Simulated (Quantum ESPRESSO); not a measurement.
# Si (Im-3m) in Quantum ESPRESSO: notebook, part 2 of 3

Quantum ESPRESSO 7.5. The steps go on from the part before.

### Step 3. Phonons, PBE

Input file pw.in:

```
&CONTROL
  calculation = 'scf'
  prefix = 'pwscf'
  outdir = './tmp'
  pseudo_dir = './pseudo'
  tprnfor = .true.
  tstress = .true.
  disk_io = 'low'
/
&SYSTEM
  ibrav = 0
  nat = 6
  ntyp = 1
  ecutwfc = 36
  nbnd = 19
  occupations = 'smearing'
  smearing = 'mp'
  degauss = 0.01469973
/
&ELECTRONS
  conv_thr = 1.2d-09
  electron_maxstep = 120
  mixing_beta = 0.5
/
ATOMIC_SPECIES
Si    28.0850 Si.upf
CELL_PARAMETERS angstrom
  -3.3360831900    3.3360831900    3.3360831900
   3.3360831900   -3.3360831900    3.3360831900
   3.3360831900    3.3360831900   -3.3360831900
ATOMIC_POSITIONS crystal
Si     0.5000000000    0.7500000000    0.2500000000
Si     0.2500000000    0.7500000000    0.5000000000
Si     0.2500000000    0.5000000000    0.7500000000
Si     0.5000000000    0.2500000000    0.7500000000
Si     0.7500000000    0.5000000000    0.2500000000
Si     0.7500000000    0.2500000000    0.5000000000
K_POINTS automatic
6 6 6 0 0 0
```

Input file scf2.in:

```
&CONTROL
  calculation = 'scf'
  prefix = 'pwscf'
  outdir = './tmp'
  pseudo_dir = './pseudo'
  tprnfor = .true.
  tstress = .true.
  disk_io = 'low'
/
&SYSTEM
  ibrav = 0
  nat = 6
  ntyp = 1
  ecutwfc = 36
  nbnd = 19
  occupations = 'fixed'
/
&ELECTRONS
  conv_thr = 1d-13
  electron_maxstep = 120
  mixing_beta = 0.5
  startingpot = 'file'
  startingwfc = 'file'
/
ATOMIC_SPECIES
Si    28.0850 Si.upf
CELL_PARAMETERS angstrom
  -3.3360831900    3.3360831900    3.3360831900
   3.3360831900   -3.3360831900    3.3360831900
   3.3360831900    3.3360831900   -3.3360831900
ATOMIC_POSITIONS crystal
Si     0.5000000000    0.7500000000    0.2500000000
Si     0.2500000000    0.7500000000    0.5000000000
Si     0.2500000000    0.5000000000    0.7500000000
Si     0.5000000000    0.2500000000    0.7500000000
Si     0.7500000000    0.5000000000    0.2500000000
Si     0.7500000000    0.2500000000    0.5000000000
K_POINTS automatic
6 6 6 0 0 0
```

Input file ph.in:

```
phonons of Si
&INPUTPH
  prefix = 'pwscf'
  outdir = './tmp'
  tr2_ph = 1d-16
  fildyn = 'dyn'
  niter_ph = 60
  alpha_mix(1) = 0.7
  epsil = .true.
/
0.0000000000 0.0000000000 0.0000000000
```

Input file dynmat.in:

```
&INPUT
  fildyn = 'dyn'
  asr = 'crystal'
  lperm = .true.
  filout = 'dynmat.disp'
  fileig = 'dynmat.eig'
/
```

Input file dynmat_lo.in:

```
&INPUT
  fildyn = 'dyn'
  asr = 'crystal'
  filout = 'dynmat_lo.disp'
  fileig = 'dynmat_lo.eig'
  q(1) = 1
  q(2) = 0
  q(3) = 0
/
```

Potentials or basis: PseudoDojo 0.4.1 SR PBE standard.

The run is started by

```sh
OMP_NUM_THREADS=1 pw.x -in pw.in > pw.out
OMP_NUM_THREADS=1 pw.x -in scf2.in > scf2.out
OMP_NUM_THREADS=1 ph.x -in ph.in > ph.out
OMP_NUM_THREADS=1 dynmat.x -in dynmat.in > dynmat.out
OMP_NUM_THREADS=1 dynmat.x -in dynmat_lo.in > dynmat_lo.out
```

pw.out:

```text
This program is part of the open-source Quantum ESPRESSO suite
     for quantum simulation of materials; please cite
[... 9 lines left out ...]
     --------------------
     sticks:   dense  smooth     PW     G-vecs:    dense   smooth      PW
     Sum        1279    1279    411                29101    29101    5425

     Using Slab Decomposition

     bravais-lattice index     =            0
     lattice parameter (alat)  =      10.9193  a.u.
     unit-cell volume          =    1002.2296 (a.u.)^3
     number of atoms/cell      =            6
     number of atomic types    =            1
     number of electrons       =        24.00
     number of Kohn-Sham states=           19
     kinetic-energy cutoff     =      36.0000  Ry
     charge density cutoff     =     144.0000  Ry
     scf convergence threshold =      1.2E-09
     mixing beta               =       0.5000
     number of iterations used =            8  plain     mixing
     Exchange-correlation= PBE
                           (   1   4   3   4   0   0   0)

     celldm(1)=  10.919339  celldm(2)=   0.000000  celldm(3)=   0.000000
     celldm(4)=   0.000000  celldm(5)=   0.000000  celldm(6)=   0.000000

     crystal axes: (cart. coord. in units of alat)
               a(1) = (  -0.577350   0.577350   0.577350 )
               a(2) = (   0.577350  -0.577350   0.577350 )
               a(3) = (   0.577350   0.577350  -0.577350 )

     reciprocal axes: (cart. coord. in units 2 pi/alat)
               b(1) = ( -0.000000  0.866025  0.866025 )
               b(2) = (  0.866025 -0.000000  0.866025 )
               b(3) = (  0.866025  0.866025  0.000000 )

     PseudoPot. # 1 for Si read from file:
     Si.upf
     Pseudo is Norm-conserving + core correction, Zval =  4.0
     Generated using ONCVPSP code by D. R. Hamann
     Using radial grid of 1510 points,  6 beta functions with:
                l(1) =   0
                l(2) =   0
                l(3) =   1
                l(4) =   1
                l(5) =   2
                l(6) =   2

     atomic species   valence    mass     pseudopotential
     Si                4.00    28.08500     Si( 1.00)

     48 Sym. Ops., with inversion, found

   Cartesian axes

     site n.     atom                  positions (alat units)
         1        Si     tau(   1) = (   0.2886751   0.0000000   0.5773503  )
         2        Si     tau(   2) = (   0.5773503   0.0000000   0.2886751  )
         3        Si     tau(   3) = (   0.5773503   0.2886751   0.0000000  )
         4        Si     tau(   4) = (   0.2886751   0.5773503   0.0000000  )
         5        Si     tau(   5) = (   0.0000000   0.2886751   0.5773503  )
         6        Si     tau(   6) = (   0.0000000   0.5773503   0.2886751  )

     number of k points=    16  Methfessel-Paxton smearing, width (Ry)=  0.0147
                       cart. coord. in units 2pi/alat
        k(    1) = (   0.0000000   0.0000000   0.0000000), wk =   0.0092593
        k(    2) = (   0.1443376   0.1443376   0.0000000), wk =   0.1111111
        k(    3) = (   0.2886751   0.2886751   0.0000000), wk =   0.1111111
        k(    4) = (  -0.4330127  -0.4330127   0.0000000), wk =   0.0555556
        k(    5) = (   0.2886751   0.1443376   0.1443376), wk =   0.2222222
        k(    6) = (   0.4330127   0.2886751   0.1443376), wk =   0.4444444
[... 8 lines left out ...]
        k(   15) = (  -0.8660254  -0.1443376  -0.1443376), wk =   0.1111111
        k(   16) = (  -0.8660254  -0.8660254  -0.8660254), wk =   0.0092593

     Dense  grid:    29101 G-vectors     FFT dimensions: (  45,  45,  45)

     Initial potential from superposition of free atoms

     starting charge      23.9963, renormalised to      24.0000
     Starting wfcs are   24 randomized atomic wfcs

     Self-consistent Calculation

     iteration #  1     ecut=    36.00 Ry     beta= 0.50
     Davidson diagonalization with overlap
     ethr =  1.00E-02,  avg # of iterations =  3.8

     Threshold (ethr) on eigenvalues was too large:
     Diagonalizing with lowered threshold

     Davidson diagonalization with overlap
     ethr =  8.46E-04,  avg # of iterations =  1.9

     total energy              =     -50.67059766 Ry
     estimated scf accuracy    <       0.22156549 Ry
[... 5 lines left out ...]
     total energy              =     -50.67297507 Ry
     estimated scf accuracy    <       0.03149006 Ry

     iteration #  3     ecut=    36.00 Ry     beta= 0.50
     Davidson diagonalization with overlap
     c_bands:  1 eigenvalues not converged
     ethr =  1.31E-04,  avg # of iterations =  7.9

     total energy              =     -50.67561354 Ry
     estimated scf accuracy    <       0.00109006 Ry

     iteration #  4     ecut=    36.00 Ry     beta= 0.50
     Davidson diagonalization with overlap
     c_bands:  1 eigenvalues not converged
     ethr =  4.54E-06,  avg # of iterations =  9.0

     total energy              =     -50.67583903 Ry
     estimated scf accuracy    <       0.00006108 Ry

     iteration #  5     ecut=    36.00 Ry     beta= 0.50
     Davidson diagonalization with overlap
     ethr =  2.55E-07,  avg # of iterations =  3.2
[... 18 lines left out ...]
     iteration #  8     ecut=    36.00 Ry     beta= 0.50
     Davidson diagonalization with overlap
     ethr =  4.05E-10,  avg # of iterations =  2.7

     End of self-consistent calculation

          k = 0.0000 0.0000 0.0000 (  3589 PWs)   bands (ev):

    -7.4504  -2.9114  -2.9114  -2.7808  -2.7808  -2.7808   1.4681   1.4681
     1.4681   2.2495   2.2495   2.2495   6.3797   6.3797   6.3797   6.8800
     7.2085   7.2085  11.1097
[... 87 lines left out ...]
    -5.9291  -5.9291  -3.4325  -3.4325  -3.4325  -1.2657   2.5012   2.5012
     2.5012   4.3420   4.3420   4.3420   4.6894   4.6894   4.6894   7.2988
     7.5493   7.9662   8.5946

     the Fermi energy is     4.3810 ev

!    total energy              =     -50.67585466 Ry
     estimated scf accuracy    <          4.7E-11 Ry
     smearing contrib. (-TS)   =       0.00016105 Ry
     internal energy E=F+TS    =     -50.67601571 Ry

     The total energy is F=E-TS. E is the sum of the following terms:
     one-electron contribution =       1.03651052 Ry
     hartree contribution      =       8.51339384 Ry
     xc contribution           =     -18.48111998 Ry
     ewald contribution        =     -41.74480009 Ry

     convergence has been achieved in   8 iterations

     Forces acting on atoms (cartesian axes, Ry/au):

     atom    1 type  1   force =     0.00000000    0.00000000    0.00000000
     atom    2 type  1   force =    -0.00000000   -0.00000000   -0.00000000
     atom    3 type  1   force =     0.00000000   -0.00000000   -0.00000000
     atom    4 type  1   force =    -0.00000000   -0.00000000   -0.00000000
     atom    5 type  1   force =    -0.00000000   -0.00000000    0.00000000
     atom    6 type  1   force =    -0.00000000   -0.00000000   -0.00000000

     Total force =     0.000000     Total SCF correction =     0.000000

     Computing stress (Cartesian axis) and pressure

          total   stress  (Ry/bohr**3)                   (kbar)     P=       18.93
   0.00012868  -0.00000000   0.00000000           18.93       -0.00        0.00
  -0.00000000   0.00012868  -0.00000000           -0.00       18.93       -0.00
   0.00000000   0.00000000   0.00012868            0.00        0.00       18.93

=------------------------------------------------------------------------------=
   JOB DONE.
=------------------------------------------------------------------------------=
```

scf2.out:

```text
This program is part of the open-source Quantum ESPRESSO suite
     for quantum simulation of materials; please cite
[... 9 lines left out ...]
     --------------------
     sticks:   dense  smooth     PW     G-vecs:    dense   smooth      PW
     Sum        1279    1279    411                29101    29101    5425
[... 262 lines left out ...]
   0.00012965   0.00000000   0.00000000           19.07        0.00        0.00
   0.00000000   0.00012965   0.00000000            0.00       19.07        0.00
  -0.00000000   0.00000000   0.00012965           -0.00        0.00       19.07

=------------------------------------------------------------------------------=
   JOB DONE.
=------------------------------------------------------------------------------=
```

ph.out:

```text
This program is part of the open-source Quantum ESPRESSO suite
     for quantum simulation of materials; please cite
         "P. Giannozzi et al., J. Phys.:Condens. Matter 21 395502 (2009);
         "P. Giannozzi et al., J. Phys.:Condens. Matter 29 465901 (2017);
         "P. Giannozzi et al., J. Chem. Phys. 152 154105 (2020);
     in publications or presentations arising from this work. More details at

[... 369 lines left out ...]

     INITIALIZATION:

     DIELECTRIC CONSTANT AND EFFECTIVE CHARGES:

     DYNAMICAL MATRIX:

      Additional routines

=------------------------------------------------------------------------------=
   JOB DONE.
=------------------------------------------------------------------------------=
```

Wall time 12 min (1 thread of Arm Neoverse V2, shared host); peak memory 0.1 GiB.

What came out:

```yaml
Free_energy: -689.4808 eV
Pressure_after_relaxing: 1.9 GPa
Band_gap_on_the_k_mesh: 0.11 eV, indirect (least direct gap 0.35 eV)
Electronic_dielectric_tensor_diagonal: 10.06
Born_charges_mean_of_the_diagonal: Si -0.00 e
Highest_phonon_frequency_at_Γ: 499 cm⁻¹
Static_dielectric_tensor_diagonal: 10.08
```

Levels at points of the mesh, in eV from the valence-band top:
| k point | band 9 | band 10 | band 11 | band 12 | band 13 | band 14 | band 15 | band 16 |
| --- | --- | --- | --- | --- | --- | --- | --- | --- |
| (0.00, 0.00, 0.00) | -2.87 | -2.09 | -2.09 | -2.09 | 2.04 | 2.04 | 2.04 | 2.54 |
| (0.00, 0.00, -0.50) | -3.23 | -2.08 | -1.32 | -0.70 | 1.16 | 2.30 | 2.66 | 2.79 |
| (-0.50, -0.50, -0.50) | -1.84 | 0.00 | 0.00 | 0.00 | 0.35 | 0.35 | 0.35 | 2.96 |

Phonon frequencies in cm⁻¹ (negative: imaginary):
| q point | frequencies |
| --- | --- |
| (0.000, 0.000, 0.000) | -1 -1 -1 37 37 37 191 372 372 372 435 435 435 470 470 470 499 499 |

Electronic dielectric tensor:
```
10.06  0.00  0.00
 0.00 10.06  0.00
 0.00  0.00 10.06
```

Born effective charge tensors (e):
atom 1, Si
```
 0.38  0.00  0.00
 0.00 -0.20  0.00
 0.00  0.00 -0.20
```
atom 2, Si
```
-0.20  0.00  0.00
 0.00 -0.20  0.00
 0.00  0.00  0.38
```
atom 3, Si
```
-0.20  0.00  0.00
 0.00  0.38  0.00
 0.00  0.00 -0.20
```
atom 4, Si
```
 0.38  0.00  0.00
 0.00 -0.20  0.00
 0.00  0.00 -0.20
```
atom 5, Si
```
-0.20  0.00  0.00
 0.00  0.38  0.00
 0.00  0.00 -0.20
```
atom 6, Si
```
-0.20  0.00  0.00
 0.00 -0.20  0.00
 0.00  0.00  0.38
```

Optical modes at Γ, degenerate ones joined, polar ones without the macroscopic field:
```tsv
cm⁻¹	components	symmetry	active in	IR intensity, summed ((D/Å)²/amu)
37	3	T1g	silent	0.00
191	1	A2g	silent	0.00
372	3	T2u	silent	0.00
435	3	T2g	Raman	0.00
470	3	T1u	IR	1.10
499	2	Eg	Raman	0.00
```

Static dielectric tensor, electrons and zone-centre modes:
```
10.08  0.00  0.00
 0.00 10.08  0.00
 0.00  0.00 10.08
```

Caveat: the mesh is thin for the dielectric tensor, Born charges and intensities, which usually come out too large; the gap is small at this level, which inflates the dielectric constant; this smearing can shift energies of a crystal with a gap; the gap on the mesh is small and may close between mesh points, in which case fixed occupations spoil the response; on a mesh that holds Γ this program's dielectric tensor can be off by some percent beyond the error of the mesh.

[end of part 2 of 3]
